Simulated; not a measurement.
# MgCd3: convergence with k mesh

Crystal: MgCd3.

```
Cd Mg
1.0
     3.13458    0.00000    0.00000
    -1.56729    2.71463    0.00000
     0.00000    0.00000   10.03841
Cd Mg
3 1
Cartesian
  1.5673 0.9049 2.5318
  1.5673 0.9049 7.5066
  0.0000 0.0000 0.0000
  0.0000 0.0000 5.0192
```

The cell comes from a database or a generator and needn't be the stable form of this composition.

* Program: an electronic-structure code
* Task: convergence study
* Functional: PBEsol
* Potentials or basis: built-in PAW
* Cutoff: 420 eV (not typed: the program's choice for these potentials)
* k mesh: 3 × 3 × 1
* Occupations: gaussian, width 0.1 eV
* Spin: spin-orbit coupling, no magnetisation

These are the settings of the first run; the series varies k mesh, with any setting tied to it.

Hardware: 2 threads of Arm Neoverse V1, with other jobs on the host.

Problem. The values tried are 3 × 3 × 1, 4 × 4 × 1, 5 × 5 × 2, 6 × 6 × 2, 7 × 7 × 2, 9 × 9 × 3, 11 × 11 × 3, 13 × 13 × 4, 16 × 16 × 5, loosest first. From which on does the pressure stay within 0.1 GPa of the tightest run that finished?

Solution. From 13 × 13 × 4 on.

```csv
k mesh,"energy less the tightest run, at zero smearing (meV/atom)",pressure (GPa),largest force (eV/Å),SCF cycles,CPU time (s),peak memory (GiB)
3 × 3 × 1,462.76,1.93,0.088,10,7.6,0.53
4 × 4 × 1,-3.00,-1.91,0.027,9,9.5,0.54
5 × 5 × 2,-21.50,-1.62,0.066,10,22,0.61
6 × 6 × 2,42.69,-1.24,0.071,10,29,0.64
7 × 7 × 2,-11.10,-1.16,0.044,10,34,0.65
9 × 9 × 3,0.79,-1.45,0.052,9,48,0.71
11 × 11 × 3,-8.55,-1.59,0.038,10,65,0.77
13 × 13 × 4,0.00,-1.20,0.004,10,130,1
16 × 16 × 5,0.00,-1.28,0.005,10,180,1.2
```

Against the tightest run, the energy stays within 1 meV/atom from 13 × 13 × 4 on; the largest force stays within 0.005 eV/Å from 13 × 13 × 4 on. Meshes of other sizes hit other points, so gaps and Fermi surfaces needn't settle smoothly. The tightest run that finished is the yardstick and may itself not be fully converged.

Caveat, for the tightest run too: the PAW data sets come from PBE, with cores solved anew for the run's functional, which leaves a small shift of forces and pressure.
